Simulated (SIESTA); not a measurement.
Ti2Sn:

```
Sn Ti
1.0
     4.65300    0.00000    0.00000
    -2.32650    4.02962    0.00000
     0.00000    0.00000    5.70000
Sn Ti
2 4
Direct
  0.66667 0.33333 0.75000
  0.33333 0.66667 0.25000
  0.00000 0.00000 0.50000
  0.00000 0.00000 0.00000
  0.66667 0.33333 0.25000
  0.33333 0.66667 0.75000
```

```yaml
Program: SIESTA 5.4.2
Task: single point
Functional: PBE
Potentials_or_basis: PseudoDojo 0.4 standard (PBE files)
Basis: DZP (energy shift 0.003 Ry; two zetas on semicore shells)
Grid_cutoff: 800 Ry
Energy_shift: 0.003 Ry
k_mesh: 7 × 7 × 5
Occupations: fermi-dirac, width 0.05 eV
Spin: no spin polarisation
```

On this cell: pressure 5.1 GPa; largest force under 0.003 eV/Å; band gap on the k mesh 0.13 eV, indirect (least direct gap 0.14 eV).

The same run follows on a disturbed copy (atoms moved at random, drawn with an rms of 0.05 Å):

```xyz
6
Lattice="4.6530 0.0000 0.0000 -2.3265 4.0296 0.0000 0.0000 0.0000 5.7000" Properties=species:S:1:pos:R:3 pbc="T T T"
Sn    2.3712    1.3762    4.2532
Sn   -0.0125    2.6375    1.4166
Ti    0.0083   -0.0262    2.8532
Ti    0.0178   -0.0429    0.0014
Ti    2.3381    1.3245    1.4491
Ti    0.0139    2.7030    4.2841
```

Q: What does the disturbed cell give?

A: The energy moves by +6.3 meV/atom; pressure 5.2 GPa; largest force 0.708 eV/Å; band gap on the k mesh 0.10 eV, direct.

Forces in eV/Å, atoms in the order of the input:
```
Sn  -0.410 -0.457  0.353
Sn   0.349  0.351  0.093
Ti   0.042  0.074  0.003
Ti  -0.035  0.189  0.042
Ti  -0.226 -0.244 -0.327
Ti   0.281  0.085 -0.163
```

Stress tensor (GPa, compression positive):
```
 8.31  0.74  0.00
 0.74  7.38  0.01
 0.00  0.01 -0.04
```

Caveats: spin-orbit coupling is left out, which moves the levels of the heavy elements; an odd mesh through Γ misses points on the zone boundary, where band edges often lie; the basis of atomic orbitals isn't converged, which shifts pressures, moduli and gaps.

Cost: of two timed runs behind this (PBE single point; inputs of 6 atoms), the shorter needed 4.5 min of wall time and the longer 4.7 min, on one thread of Arm Neoverse V2. Launch command: `siesta < Ti2Sn.fdf > Ti2Sn.out 2>&1`. The hosts were shared with other jobs, which can slow a run.
